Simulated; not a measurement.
**ZrC: one input, then a changed one**

Structure: COD 1562921, as refined from experiment and not relaxed.

First run: DFT, LDA, all-electron LAPW, scalar-relativistic.

Command: `dft run input.yaml --threads 1 --pin off --max-ram 2048MiB --backend cpu --events-out ev --progress --plain --runs-dir out` The run took 26 s on 1 thread of Arm Neoverse V1, with other jobs on the host, peak memory 0.42 GiB.

```yaml
crystal:
  lattice:
    - [0.0, 2.35021, 2.35021]
    - [2.35021, 0.0, 2.35021]
    - [2.35021, 2.35021, 0.0]
  atoms:
    - { symbol: Zr, position: [0.5, 0.5, 0.5] }
    - { symbol: C, position: [0.0, 0.0, 0.0] }
kpoints:
  mp_grid: { grid: [15, 15, 15] }
  band_path:
    path:
      - [0.0, 0.0, 0.0]
      - [0.5, 0.0, 0.5]
      - [0.625, 0.25, 0.625]
      - [0.375, 0.375, 0.75]
      - [0.0, 0.0, 0.0]
      - [0.5, 0.5, 0.5]
      - [0.5, 0.25, 0.75]
      - [0.5, 0.0, 0.5]
    npoints: 5
scf:
  occupations: { method: fermi_dirac, width: 0.05 }
hamiltonian:
  xc: lda
  pseudopotentials: { kind: all_electron, lapw: { basis_error: 0.0005 } }
output:
  forces: true
  stress: true
  eigenvalues: true
```

Result: converged; pressure -8.60 GPa; no gap on the k mesh; 10 SCF iterations.

The input is then changed:

```diff
@@ -22,7 +22,10 @@
 scf:
   occupations: { method: fermi_dirac, width: 0.05 }
+  mixing: { preconditioner: kerker_dos }
+  convergence: { dr2_threshold: 0.0001 }
 hamiltonian:
   xc: lda
   pseudopotentials: { kind: all_electron, lapw: { basis_error: 0.0005 } }
+  hubbard: { sites: [{ species: Zr, l: d, u_eff: 8.0 }], double_counting: fll }
 output:
   forces: true
```

Task: Predict the outcome of the changed run.

Result: It converged; pressure 5.36 GPa; no gap on the k mesh; 8 SCF iterations.
